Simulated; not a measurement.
**Na5ReO6: reading a single point**

```yaml
crystal:
  lattice:
    - [2.88651, 4.43119, 0.00000]
    - [2.88651, -4.43119, 0.00000]
    - [2.04059, 0.00000, -5.31313]
  atoms:
    - { symbol: Na, position: [0.66670, 0.33330, 0.00000] }
    - { symbol: Na, position: [0.33330, 0.66670, 0.00000] }
    - { symbol: Na, position: [0.82630, 0.17370, 0.50000] }
    - { symbol: Na, position: [0.17370, 0.82630, 0.50000] }
    - { symbol: Na, position: [0.50000, 0.50000, 0.50000] }
    - { symbol: Re, position: [0.00000, 0.00000, 0.00000] }
    - { symbol: O, position: [0.65520, 0.93060, 0.21290] }
    - { symbol: O, position: [0.06940, 0.34480, 0.78710] }
    - { symbol: O, position: [0.34480, 0.06940, 0.78710] }
    - { symbol: O, position: [0.93060, 0.65520, 0.21290] }
    - { symbol: O, position: [0.79740, 0.79740, 0.79940] }
    - { symbol: O, position: [0.20260, 0.20260, 0.20060] }
```

Level: r2SCAN, no spin polarisation; 500 eV; 5×5×5 Γ-centred mesh; gaussian occupations (width 0.2084 eV); the program, fixed geometry.

Q: Metal or insulator? Give the gap.

A: The gap is 2.87 eV, indirect (the least direct gap found is 2.89 eV).

Q: Is it stable against the elements?

A: -1.84 eV an atom against the elements' usual phases (free molecules for gases, crystals otherwise, with no correction for O₂ or N₂), so it is bound against them; other compounds may still compete. Relaxing would lower it.

Q: What do density and ELF say about some of the short contacts?

A: Re–O at 1.83 Å: least valence density 1.35 e/Å³ and ELF 0.31 there. Na–O at 2.21 Å: least valence density 0.20 e/Å³ and ELF 0.03 there, a closed-shell (ionic or weak) contact. Both are smooth PAW fields, read partly inside the augmentation spheres.

Q: Is the cell too large or too small?

A: The pressure is 9.5 GPa (compression positive), so with the atoms held at these fractions the cell would first expand; the forces are large, so a full relaxation may end otherwise. The principal stresses -0.9, 6.1, 23.4 GPa differ, so its shape would change too.

Origin: a database entry at a rescaled volume. Caveats: no spin-orbit coupling, which can shift this gap by tenths of an eV; forces this large suggest misplaced atoms in the database entry; atoms or cell far from equilibrium; wide smearing.

The run behind this (12 atoms in its input) took 43 s of wall time on one thread (processor not recorded). The program was a development build.
